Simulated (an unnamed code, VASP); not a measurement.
This is a calculation of Cu for the unnamed code.

The input input.yaml:

```yaml
crystal:
  lattice:
    - [0.0, 1.7706018915, 1.7706018915]
    - [1.7706018915, 0.0, 1.7706018915]
    - [1.7706018915, 1.7706018915, 0.0]
  atoms:
    - { symbol: Cu, position: [0.0, 0.0, 0.0] }
hamiltonian:
  xc: pbe
  pseudopotentials: { kind: paw }
kpoints:
  mp_grid: { grid: [13, 13, 13] }
scf:
  occupations: { method: fermi_dirac, width: 0.05 }
output:
  forces: true
  stress: true
  eigenvalues: true
```

Potentials or basis: unnamed-code PAW.

Command:

```sh
$ dft run input.yaml --threads 1 --pin off --max-ram 3584MiB --backend cpu --events-out ev --progress --plain --runs-dir out
```

Problem. Translate it to VASP 6.6.1. Potentials there: VASP PAW PBE potentials, release 64 (Cu).

Solution. As run (the cutoff follows the program's own potentials):

Contents of INCAR:

```
  PREC = Accurate
  ENCUT = 520
  EDIFF = 1E-7
  ISMEAR = -1
  SIGMA = 0.05
  LREAL = False
  LASPH = True
  NELM = 60
  ALGO = Normal
  ISIF = 2
  LWAVE = False
  LCHARG = False
  GGA = PE
  NBANDS = 12
```

KPOINTS

```
Automatic mesh
0
Gamma
  13 13 13
```

POSCAR

```
Cu
1.0
    0.0000000000      1.7706018915      1.7706018915
    1.7706018915      0.0000000000      1.7706018915
    1.7706018915      1.7706018915      0.0000000000
Cu
1
Direct
    0.0000000000      0.0000000000      0.0000000000
```

Potentials or basis: VASP PAW PBE potentials, release 64 (Cu).

Launch:

```sh
$ cat potpaw_PBE.64/Cu/POTCAR > POTCAR
$ mpirun -np 1 vasp_std > vasp.out
```

Both were run:

|  | VASP | unnamed code | unnamed code less VASP |
| --- | --- | --- | --- |
| gap on the k mesh at the Fermi level (eV) | none | none | - |
| pressure (GPa) | 13.0 | 12.5 | -0.52 |

A gap of «none» marks a metal or a gap that the smearing closes. The functional is the same, so the differences come from potentials, cutoffs and numerics. The two sets of potentials don't hold the same shells in valence.

Cost of the runs:

- unnamed code: 0.81 s of wall time on 1 thread of an Intel Xeon at 2.3 GHz, started by `dft run input.yaml --threads 1 --pin off --max-ram 3584MiB --backend cpu --events-out ev --progress --plain --runs-dir out`.

Each time is that of a single run on a host shared with other jobs, which can slow it. A run may also have computed things that aren't shown. The unnamed code was a development build. These times show the scale of the cost.
